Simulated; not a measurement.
## One structure, 3 elements: BeS, BeSe, BeTe

Plane-wave DFT with scalar-relativistic PAW potentials, cutoff 420 eV, Γ-centred meshes chosen by cell and gap, Gaussian smearing with energies taken to zero width. Every cell was relaxed (cell and atoms) in a run of its own, within the symmetry of its start. Functional: PBE.

All members share space group Fm-3m and the same sites; only the element on one set of sites changes (S, Se, Te). Members needn't be the stable form of their composition. Energies over the elements, where given, are against the elements' standard states in the same functional (H₂, N₂, O₂ and halogens uncorrected, Hg as a solid). The first member:

Space group Fm-3m (No. 225). a = 4.629 Å, b = 4.629 Å, c = 4.629 Å, α = 90.00°, β = 90.00°, γ = 90.00°
```csv
atom,site,symmetry,x,y,z
Be,4a,m-3m,0.0000,0.0000,0.0000
S,4b,m-3m,0.5000,0.0000,0.0000
```

```tsv
compound	V (Å³/atom)	a (Å)	gap on mesh (eV)	energy over elements (eV/atom)
BeS	12.40	4.629	1.03	-0.508
BeTe	19.26	5.361	0.00	0.153
```

Question: Predict the member with Se.

Answer: V (Å³/atom) 14.89, a (Å) 4.920, gap on mesh (eV) 0.00, energy over elements (eV/atom) -0.249. Interpolating linearly in period between S and Te would give 15.83 Å³/atom (6.3 % too large), with -0.177 eV/atom over the elements. Over the whole series the volume grows at each step down the group; a gap opens only for S (gaps under about 0.1 eV aren't resolved; a zero can be real, or an error of the semilocal functional, which closes small gaps); binding against the elements weakens. Less electronegative, larger anions gain less from charge transfer and lattice energy, in line with the weaker binding.

Spin-orbit coupling is left out, which matters for the bands of heavy elements.

Cost: 7 timed runs behind this (inputs of 2 to 32 atoms) took 1.7 to 32 s of wall time each (median 9.8 s), on 1 to 10 threads of Intel Xeon Platinum 8259CL (Skylake/Cascade Lake) or Intel Xeon at 2.5 GHz (Skylake/Cascade Lake), where recorded. Launch command of the longest: `dft run input.yaml --threads 1 --pin off --max-ram 2560MiB --backend cpu --events-out ev --progress --plain --runs-dir out`. Some hosts were shared with other jobs. The program was a development build.
